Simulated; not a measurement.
## Stiffness of CrN from strained cells

```xyz
2
Lattice="0.0000 2.0720 2.0720 2.0720 0.0000 2.0720 2.0720 2.0720 0.0000" Properties=species:S:1:pos:R:3 pbc="T T T"
Cr    0.0000    0.0000    0.0000
N     2.0720    2.0720    2.0720
```

Atom numbers follow the list: Cr1, N2.

The cell is COD entry 1010974, as deposited and not checked against the literature; nothing was relaxed.

Other magnetic orders may lie lower; this is the state that the run reached.

All numbers below come from DFT, PBE, all-electron LAPW, scalar-relativistic.

Settings: a Γ-centred 14×14×14 k mesh, Fermi–Dirac smearing of 0.05 eV, basis error target 0.5 meV/atom, spin-polarised from start moments Cr1 3 μB.

The unstrained cell is at 0.17 GPa. Large strains and very small stresses are left out. Each strain is applied once, with fractional coordinates held (clamped ions), and σ below is the change of stress, positive in tension. One finite strain gives stress–strain coefficients at this pressure with an error of the order of the strain times third-order constants, a few per cent for each per cent of strain. In a metal the k mesh adds noise of tens of per cent to soft shears.

(1) Estimate the stiffness probed by this change, and the stress that it gives: xy engineering shear strain of +1 %.

(2) With x and y strained by -1 %, z held, the run gives σxx = -5.11 GPa, σzz = -2.26 GPa and εxx = εyy = -0.0100. Which stiffness follows?

(3) What do those two numbers (x and y strained by -1 %, z held) give for C11, and is the cell stable to tetragonal shear?

Answers

(1) σxy = 0.89 GPa and γxy = 2εxy = 0.0100, so C44 (clamped ions) = σxy/γxy = 89 GPa.

(2) C12 = σzz/(2εxx) = 113 GPa and C11 + C12 = σxx/εxx = 511 GPa.

(3) C11 = 511 − 113 = 398 GPa and C11 − C12 = 285 GPa: positive, so stable to it.

Time and hardware: 3 timed runs behind this (inputs of 2 atoms) took 76 s to 3.1 min of wall time each, on one thread (processor not recorded). The program was a development build.
